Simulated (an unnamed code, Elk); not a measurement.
**Where the states of AgO lie**

```yaml
crystal:
  lattice:
    - [0.00000, 2.40800, 2.40800]
    - [2.40800, 0.00000, 2.40800]
    - [2.40800, 2.40800, 0.00000]
  atoms:
    - { symbol: Ag, position: [0.00000, 0.00000, 0.00000] }
    - { symbol: O, position: [0.75000, 0.75000, 0.75000] }
```

The cell comes from COD entry 7109246, which wasn't checked; take it as a given geometry.

The calculation used DFT, PBE, all-electron APW+lo, Dirac cores, scalar-relativistic bands in Elk 11.2.3 with local patches.

The runs use a Γ-centred 10×10×10 k mesh, Fermi–Dirac smearing of 0.0136 eV, R·Kmax = 8 on the mean sphere radius, lmax = 10, no spin polarisation; the unnamed code's LAPW agrees with Elk's plain run of this crystal in finding no gap (where the two part, Elk's levels and gaps are left out).

States per eV and cell, averaged over 0.6 eV, from -6.7 to 5.9 eV, with energies (bin centres) from the Fermi level; empty bins are left out. The partial columns, the largest 4 alone, are parts inside the muffin-tin spheres by angular momentum, or the part between the spheres (interstitial), summed over atoms of an element.

| E (eV) | total | Ag d | interstitial | O p | Ag s |
| --- | --- | --- | --- | --- | --- |
| -6.5 | 0.48 | 0.16 | 0.16 | 0.14 | 0.02 |
| -5.9 | 3.98 | 1.55 | 1.18 | 1.16 | 0.06 |
| -5.3 | 3.85 | 1.49 | 1.05 | 1.20 | 0.06 |
| -4.8 | 1.94 | 0.62 | 0.55 | 0.70 | 0.05 |
| -4.2 | 0.12 | 0.03 | 0.03 | 0.05 | 0.00 |
| -3.6 | 2.33 | 1.90 | 0.35 | 0.05 | 0.00 |
| -3.0 | 4.69 | 3.98 | 0.57 | 0.11 | 0.01 |
| -2.4 | 1.55 | 1.15 | 0.20 | 0.14 | 0.02 |
| -1.9 | 1.20 | 0.74 | 0.19 | 0.21 | 0.02 |
| -1.3 | 1.67 | 0.88 | 0.30 | 0.41 | 0.02 |
| -0.7 | 2.32 | 1.15 | 0.40 | 0.69 | 0.02 |
| -0.1 | 2.38 | 1.09 | 0.39 | 0.82 | 0.01 |
| 0.5 | 1.03 | 0.46 | 0.15 | 0.40 | 0.00 |
| 1.0 | 0.15 | 0.06 | 0.02 | 0.06 | 0.00 |
| 1.6 | 0.08 | 0.01 | 0.04 | 0.02 | 0.01 |
| 2.2 | 0.12 | 0.00 | 0.06 | 0.03 | 0.01 |
| 2.8 | 0.16 | 0.00 | 0.09 | 0.03 | 0.02 |
| 3.3 | 0.20 | 0.01 | 0.11 | 0.04 | 0.02 |
| 3.9 | 0.25 | 0.01 | 0.14 | 0.05 | 0.03 |
| 4.5 | 0.30 | 0.01 | 0.18 | 0.05 | 0.03 |
| 5.1 | 0.38 | 0.02 | 0.22 | 0.06 | 0.04 |
| 5.7 | 0.50 | 0.02 | 0.30 | 0.07 | 0.05 |

Problem. Where is the centre of the filled Ag d states between -15 eV and the top of the filled states?

Solution. -3.20 eV from the Fermi level.

Wall-clock times with 2 atoms in the input: unnamed code, 26 s, on one thread (processor not recorded). The unnamed code was a development build.
